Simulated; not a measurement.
AgI: energy from the work of forces and stress

```xyz
4
Lattice="4.5900 0.0000 0.0000 -2.2950 3.9751 0.0000 0.0000 0.0000 7.5200" Properties=species:S:1:pos:R:3 pbc="T T T"
Ag    2.2950    1.3250    4.7376
Ag    0.0000    2.6500    0.9776
I     2.2950    1.3250    0.0000
I     0.0000    2.6500    3.7600
```

Method: DFT PBEsol, scalar-relativistic, plane waves, PAW.

Plane waves to 420 eV, a k mesh through Γ of 9×9×4 on the computed 4-atom cell and Gaussian smearing (0.02 eV); no spin polarisation.

At the start the stress (GPa, compression positive, xx yy zz yz xz xy) is -0.86 -0.86 -0.40 0.00 0.00 0.00 and the forces (eV/Å) are Ag1 (0.00, 0.00, -0.08); Ag2 (0.00, 0.00, -0.08); I3 (0.00, 0.00, 0.08); I4 (0.00, 0.00, 0.08). Each variant moves atoms by u and then strains the cell by ε, so an atom ends at (r + u)(1 + ε); shears are tensor components, each standing twice in ε. The starting volume is 137.21 Å³.

Variant 1: strain (xx yy zz yz xz xy, %) 6.89 6.89 -2.11 0.00 0.00 0.00, moves (Å) Ag1 (0.000, 0.000, 0.150); Ag2 (0.000, 0.000, 0.150); I3 (0.000, 0.000, -0.150); I4 (0.000, 0.000, -0.150). There the stress is -3.55 -3.55 9.67 0.00 0.00 0.00 GPa and the forces (eV/Å) are Ag1 (0.00, 0.00, -2.42); Ag2 (0.00, 0.00, -2.42); I3 (0.00, 0.00, 2.42); I4 (0.00, 0.00, 2.42).

Variant 2: strain (xx yy zz yz xz xy, %) -2.42 -3.67 -3.91 0.01 -0.29 1.00, moves (Å) Ag1 (-0.012, 0.059, 0.039); Ag2 (-0.026, 0.001, -0.040); I3 (0.015, -0.032, -0.046); I4 (0.023, -0.028, 0.047). There the stress is 3.01 2.95 5.09 -0.64 0.53 -0.56 GPa and the forces (eV/Å) are Ag1 (0.30, -0.19, -0.61); Ag2 (0.04, -0.18, 0.12); I3 (-0.01, 0.16, 0.82); I4 (-0.33, 0.22, -0.33).

Question: Estimate each change of free energy from forces and stresses by the trapezoid rule along the path (r + tu)(1 + tε), t from 0 to 1, and compare with the computed change.

Answer: The derivative of the energy along the path is −F·u(1 + tε) for the atoms and −V σ(1 + tε)⁻¹ : ε for the cell, with F, σ and V taken at t (σ positive in compression; 1 eV/Å³ = 160.2 GPa). Averaging t = 0 and t = 1 gives, in meV per atom:
```csv
variant,work on atoms,work on cell,sum,computed
1,184.0,91.7,275.6,244.7
2,14.0,32.4,46.4,40.1
```

The rule is exact for a quadratic energy surface and overshoots a term ct³ by c/2, so the difference between the last two columns measures the net anharmonic part along the path (terms of opposite sign can cancel, and the finite basis adds a little): 13 to 16 % here.

Cost: 3 runs of about 2.4 core-minutes in all, on Arm Neoverse V2 (shared hosts).